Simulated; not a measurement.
# CrN (P4/nmm): further runs

One crystal, CrN, is run at these levels: PBEsol; tasks: single point.

All numbers are computed with an electronic-structure code; they aren't measurements. Logs are shortened: lines on timing, memory, paths and dates and some standing lists are left out, and cuts for length are marked.

**1. The crystal as given**

Symmetry: P4/nmm, No. 129, tetragonal system. Conventional cell: a = 2.932 Å, b = 2.932 Å, c = 4.135 Å, α = 90.00°, β = 90.00°, γ = 90.00°. Cr (site symmetry 4mm) has 6 N at 2.05 to 2.09 Å as nearest neighbours. Around N (site symmetry 4mm) lie 6 Cr at 2.05 to 2.09 Å.

The cell is a database's computed one.

**2. Single point, PBEsol**

The input, input.yaml:

```yaml
crystal:
  lattice:
    - [2.9323028812, 0.0, 0.0]
    - [0.0, 2.9323028812, 0.0]
    - [0.0, 0.0, 4.134653]
  atoms:
    - { symbol: Cr, position: [0.5, 0.0, 0.26988] }
    - { symbol: Cr, position: [0.0, 0.5, 0.73012] }
    - { symbol: "N", position: [0.0, 0.5, 0.234995] }
    - { symbol: "N", position: [0.5, 0.0, 0.765005] }
hamiltonian:
  xc: pbesol
  pseudopotentials: { kind: paw }
kpoints:
  mp_grid: { grid: [9, 9, 7] }
scf:
  occupations: { method: fermi_dirac, width: 0.05 }
output:
  forces: true
  stress: true
  eigenvalues: true
```

Potentials or basis: built-in PAW.

Command:

```bash
dft run input.yaml --threads 2 --pin off --max-ram 5632MiB --backend cpu --events-out ev --progress --plain --runs-dir out
```

Output:

```text
Warning: RAYON_NUM_THREADS=2 ignored (pool sized by the plan → 2); use --threads N
Engine: dft, aarch64-unknown-linux-gnu
Pseudopotentials: kind: paw
Pseudopotential: Cr, paw, valence charge 14, recommended cutoff 420 eV (normal), Cr.paw
Pseudopotential: N, paw, valence charge 5, recommended cutoff 420 eV (normal), N.paw
Functional definition: PBEsol
  exchange = pbesol_x
  correlation = pbesol_c
Crystal: 4 atoms, lattice volume = 35.551 Å³
Basis set: ecut = 420 eV, 673 PW (Γ), exchange–correlation on 40×40×60 points (8 copies of the dense FFT grid, shifted against one another)
Bands: 23, of which v1, the nominal top of the filled ones, is band 19 counted from 1 (18 counted from 0)
Symmetry: 16 space group operations
Space group: P4/nmm (ITA 129), of the structure as read, at distance tolerance 3.3e-5 Å
k-points: 60 of 567
Non-local potential: Cr, projectors of the file, l = 0: 3, l = 1: 2, l = 2: 3, l = 3: 1
Non-local potential: N, projectors of the file, l = 0: 2, l = 1: 2, l = 2: 1
PAW form: soft (Blöchl's): semilocal exchange-correlation on the pseudo side does not see the compensation charge
PAW frozen core: Cr, regenerated for the run's functional, and the local potential with it (the file was generated under x = pbe(κ = 0.804, μ = 0.2195149727645171), c = pbe(β = 0.06672455060314922))
PAW frozen core: N, regenerated for the run's functional, and the local potential with it (the file was generated under x = pbe(κ = 0.804, μ = 0.2195149727645171), c = pbe(β = 0.06672455060314922))
PAW one-centre angular grid: Cr, 590 points (default); XC on 64 Gauss nodes
PAW one-centre angular grid: N, 110 points (default); XC on 64 Gauss nodes
Initial density: superposition of atomic densities (neutral atoms: chi_scale 0, normalization atom), corrected by the library's trained network
Initial wavefunctions: pseudopotential atomic-orbital guess
Functional: x = pbesol(κ = 0.804, μ = 0.12345679012345678), c = pbesol(β = 0.046)
SCF iter   1: F=—  HF=-7456.697497 eV  |F-HF|=—  |Δ(HF+E_count)|=         —  Δρ=1.36e-2  dr2=5.15e-2  ethr=1.77e-3  ⟨swp⟩=4.3  Hψ=10509  notcnv=0  defer=4
automatic band count: the SCF goes on with 27 bands, as 23 were too few: the levels above may hold too much charge
preconditioner: auto → Kerker (q_TF=auto, 2.759 Å⁻¹)  [metal: Δε(μ)=0.012 eV  Ē_g=8.559 eV  σ=0.050 eV  W_gap=0.06  n_scr=14 (ndim 8)  ℏωp=29.2 eV  f_vac=0.000  D(μ)=7.05/eV (n_scr^D=122)]
SCF iter   2: F=—  HF=-7456.684693 eV  |F-HF|=—  |Δ(HF+E_count)|=   1.28e-2  Δρ=6.39e-3  dr2=1.40e-2  ethr=1.36e-4  ⟨swp⟩=3.0  Hψ=3070  notcnv=0  defer=23
SCF iter   3: F=—  HF=-7456.681899 eV  |F-HF|=—  |Δ(HF+E_count)|=   2.79e-3  Δρ=1.44e-3  dr2=7.01e-4  ethr=3.69e-5  ⟨swp⟩=2.0  Hψ=2390  notcnv=0  defer=23
SCF iter   4: F=—  HF=-7456.681816 eV  |F-HF|=—  |Δ(HF+E_count)|=   8.30e-5  Δρ=3.54e-4  dr2=2.56e-5  ethr=1.84e-6  ⟨swp⟩=2.1  Hψ=1894  notcnv=0  defer=23
SCF iter   5: F=—  HF=-7456.681881 eV  |F-HF|=—  |Δ(HF+E_count)|=   6.48e-5  Δρ=5.61e-5  dr2=8.30e-7  ethr=6.73e-8  ⟨swp⟩=1.5  Hψ=1707  notcnv=0  defer=23
SCF iter   6: F=—  HF=-7456.681881 eV  |F-HF|=—  |Δ(HF+E_count)|=   1.34e-7  Δρ=2.53e-5  dr2=1.64e-7  ethr=2.63e-10  ⟨swp⟩=6.4  Hψ=6226  notcnv=0
SCF iter   7: F=-7456.681881 eV  HF=-7456.681881 eV  |F-HF|=2.41e-8  |Δ(HF+E_count)|=   3.26e-8  Δρ=7.72e-6  dr2=3.33e-8  ethr=2.63e-10  ⟨swp⟩=4.3  Hψ=4779  notcnv=0
SCF 1 converged in 7 iterations: F = -7456.681881 eV  dr2 = 3.33e-8
SCF converged after 7 iterations
Free energy (F): -7456.681881 eV
Harris-Foulkes:  -7456.681881 eV  (|F-HF|=2.41e-8)
Internal energy: -7456.624183 eV  (E = F + TS)
E sigma→0 (E₀):  -7456.653032 eV
Entropy (-TS):   -0.057697 eV (-14.424 meV/atom)
Fermi energy:    17.230905 eV
--- Per-component energies (eV) ---
  E_band       = -294.076884
  E_kinetic    = 941.336476
  E_local      = -2788.368360  (includes V_loc(G=0)·N_el)
  E_nonlocal   = 250.391332
  E_hartree    = 1159.738953
  E_xc         = -394.860175
  E_vxc        = -505.426542  (∫ρ·V_xc dr)
  E_paw        = -2576.717211  (= ΣΔE_a)
  E_vpaw       = -511.495008  (= ΣTr[D̂ρ^β])
  E_aug_tail   = 0.000737  (compensation charges beyond the density's cutoff)
  E_ewald      = -4048.522132
  E_core_change = 0.376197  (= ΣΔE_core)
  E_smearing   = -0.057697  (= −TS)
  E_closure    = 0.000000  (closes the sum)
  Σ components = -7456.681881   (vs F -7456.681881, Δ=0.00e0)
--- Forces (eV/Å), atoms counted from 1 ---
  atom   1  Cr     0.00000000     0.00000000     0.71339991
  atom   2  Cr     0.00000000     0.00000000    -0.71339991
  atom   3  N      0.00000000     0.00000000     0.22624986
  atom   4  N      0.00000000     0.00000000    -0.22624986
  max |Σ_I F_I| component: 2.78e-17 eV/Å
--- Stress (GPa, compression-positive) ---
      -32.412496       0.000000       0.000000
        0.000000     -32.412496       0.000000
        0.000000       0.000000     -26.629353
  P = ⅓ Tr σ = -30.4848 GPa (-304.848 kbar)
--- Band table (eV; the first three rows and the last of 60) ---
  k-point 0: bands = ["-55.0467", "-54.9910", "-26.6145", "-26.5054", "-26.5054", "-26.3978", "-26.3978", "-26.3664", "-0.4052", "1.6804", "10.5865", "13.5878", "13.7604", "13.7604", "15.3068", "15.3068", "15.3355", "15.5738", "15.5738", "15.5928", "16.3125", "16.4748", "17.1788", "17.9372", "17.9372", "19.0888", "22.8112"]
  k-point 1: bands = ["-55.0446", "-54.9931", "-26.6040", "-26.5012", "-26.5012", "-26.4020", "-26.4020", "-26.3788", "-0.2758", "1.6356", "10.4501", "13.6666", "13.6990", "13.6990", "14.1407", "14.7946", "14.7946", "15.4857", "16.1731", "16.1731", "16.3473", "17.1399", "17.4478", "18.0256", "18.0256", "19.3152", "23.2120"]
  k-point 2: bands = ["-55.0389", "-54.9988", "-26.5749", "-26.4901", "-26.4901", "-26.4130", "-26.4130", "-26.4123", "0.0809", "1.4645", "10.2650", "12.6330", "13.5661", "13.5661", "13.8872", "14.3461", "14.3461", "15.2023", "16.4417", "16.8307", "16.8307", "17.0362", "18.2130", "18.2130", "18.3547", "19.7310", "24.2842"]
  k-point 59: bands = ["-54.9956", "-54.9947", "-26.6115", "-26.6066", "-26.5426", "-26.5286", "-26.4644", "-26.4569", "2.0246", "2.0456", "10.5348", "10.8281", "11.1436", "11.6005", "11.7696", "11.9047", "16.2762", "16.3097", "17.6373", "17.7337", "17.7921", "18.0799", "18.4469", "18.7931", "19.5171", "19.7006", "28.3770"]
```

Run time: 2.2 s. Hardware: 2 threads of Arm Neoverse V1, shared host; peak memory 0.34 GiB.

Results:

```
Free energy            : -7456.6819 eV
Pressure               : -30.5 GPa
Largest force          : 0.713 eV/Å
Band gap on the k mesh : none (metal or under the smearing width)
```

Forces on the atoms (eV/Å):
```
Cr   0.000  0.000  0.713
Cr   0.000  0.000 -0.713
N    0.000  0.000  0.226
N    0.000  0.000 -0.226
```

Stress tensor (GPa, compression positive):
```
-32.41   0.00   0.00
  0.00 -32.41   0.00
  0.00   0.00 -26.63
```

Levels at points of the mesh, in eV from the Fermi level:
```
           k point  band 16  band 17  band 18  band 19  band 20  band 21  band 22  band 23
(0.00, 0.00, 0.00)    -1.92    -1.90    -1.66    -1.66    -1.64    -0.92    -0.76    -0.05
```

Caveat: the pressure on the cell as given is tens of GPa; the pressure holds a Pulay correction of +0.6 GPa for the finite cutoff; the run has no spin polarisation; the PAW data sets come from PBE, with cores solved anew for the run's functional, which leaves a small shift of forces and pressure. With open d or f shells a metallic result of PBEsol can be an artefact of self-interaction; +U or a hybrid may open a gap.

**3. Single point, PBEsol, collinear spin, ferromagnetic start**

Edit input.yaml of step 2 so:

```diff
@@ -6,4 +6,4 @@
   atoms:
-    - { symbol: Cr, position: [0.5, 0.0, 0.26988] }
-    - { symbol: Cr, position: [0.0, 0.5, 0.73012] }
+    - { symbol: Cr, position: [0.5, 0.0, 0.26988], spin: 3.0 }
+    - { symbol: Cr, position: [0.0, 0.5, 0.73012], spin: 3.0 }
     - { symbol: "N", position: [0.0, 0.5, 0.234995] }
@@ -13,2 +13,4 @@
   pseudopotentials: { kind: paw }
+magnetization:
+  spin_polarized: true
 kpoints:
```

Potentials or basis: built-in PAW.

Command:

```bash
dft run input.yaml --threads 2 --pin off --max-ram 5632MiB --backend cpu --events-out ev --progress --plain --runs-dir out
```

Wall time 5.3 s (2 threads of Arm Neoverse V1, shared host); peak memory 0.39 GiB.

Results (log left out):

| Property | Result |
| --- | --- |
| Free energy | -7457.0779 eV |
| Pressure | -15.4 GPa |
| Largest force | 0.319 eV/Å |
| Band gap on the k mesh | none (metal or under the smearing width) |
| Net moment | 4.29 μB per cell |
| Absolute moment | 4.49 μB per cell |
| Site moments | Cr +1.86; N -0.04 μB |

Forces on the atoms (eV/Å):
```
Cr   0.000  0.000 -0.123
Cr   0.000  0.000  0.123
N    0.000  0.000  0.319
N    0.000  0.000 -0.319
```

Stress tensor (GPa, compression positive):
```
-15.47   0.00   0.00
  0.00 -15.47   0.00
  0.00   0.00 -15.12
```

Levels at points of the mesh, in eV from the Fermi level:
Spin up:
| k point | band 19 | band 20 | band 21 | band 22 | band 23 | band 24 |
| --- | --- | --- | --- | --- | --- | --- |
| (0.00, 0.00, 0.00) | -1.83 | -1.76 | -1.33 | -1.25 | -0.48 | -0.04 |
Spin down:
```
           k point  band 14  band 15  band 16  band 17  band 18  band 19  band 20  band 21
(0.00, 0.00, 0.00)    -2.48    -1.77    -1.77    -1.76    -0.37    -0.37    -0.19     0.18
```

Caveat: the magnetic or orbital state may not be the lowest; the pressure holds a Pulay correction of +0.6 GPa for the finite cutoff; only a ferromagnetic start was run, and an antiferromagnetic order may lie lower in energy; the PAW data sets come from PBE, with cores solved anew for the run's functional, which leaves a small shift of forces and pressure. With open d or f shells a metallic result of PBEsol can be an artefact of self-interaction; +U or a hybrid may open a gap.

**4. Single point, PBEsol, collinear spin, antiferromagnetic start**

Edit input.yaml of step 3 so:

```diff
@@ -7,3 +7,3 @@
     - { symbol: Cr, position: [0.5, 0.0, 0.26988], spin: 3.0 }
-    - { symbol: Cr, position: [0.0, 0.5, 0.73012], spin: 3.0 }
+    - { symbol: Cr, position: [0.0, 0.5, 0.73012], spin: -3.0 }
     - { symbol: "N", position: [0.0, 0.5, 0.234995] }
@@ -23 +23,5 @@
   eigenvalues: true
+  write_density: true
+  write_potential: true
+  elf: true
+  volumetric_format: npy
```

Command:

```bash
dft run input.yaml --threads 2 --pin off --max-ram 5632MiB --backend cpu --events-out ev --progress --plain --runs-dir out
```

It took 13 s on 2 threads of Arm Neoverse V1, shared host; peak memory 0.43 GiB.

Results (log left out):

* Free energy: -7457.3871 eV
* Pressure: -14.3 GPa
* Largest force: 0.314 eV/Å
* Band gap on the k mesh: none (metal or under the smearing width)
* Net moment: 0.00 μB per cell
* Absolute moment: 4.71 μB per cell
* Site moments: Cr +1.93, -1.93; N +0.02, -0.02 μB

Forces on the atoms (eV/Å):
```
Cr   0.000  0.000 -0.314
Cr   0.000  0.000  0.314
N    0.000  0.000  0.299
N    0.000  0.000 -0.299
```

Stress tensor (GPa, compression positive):
```
-15.09   0.00   0.00
  0.00 -15.09   0.00
  0.00   0.00 -12.61
```

Levels at points of the mesh, in eV from the Fermi level:
Spin up:
```tsv
k point	band 17	band 18	band 19	band 20	band 21	band 22
(0.00, 0.00, 0.00)	-1.43	-1.30	-1.30	-0.72	-0.62	-0.40
```
Spin down:
| k point | band 17 | band 18 | band 19 | band 20 | band 21 | band 22 |
| --- | --- | --- | --- | --- | --- | --- |
| (0.00, 0.00, 0.00) | -1.43 | -1.30 | -1.30 | -0.72 | -0.62 | -0.40 |

Caveat: the pressure holds a Pulay correction of +0.6 GPa for the finite cutoff; the PAW data sets come from PBE, with cores solved anew for the run's functional, which leaves a small shift of forces and pressure.
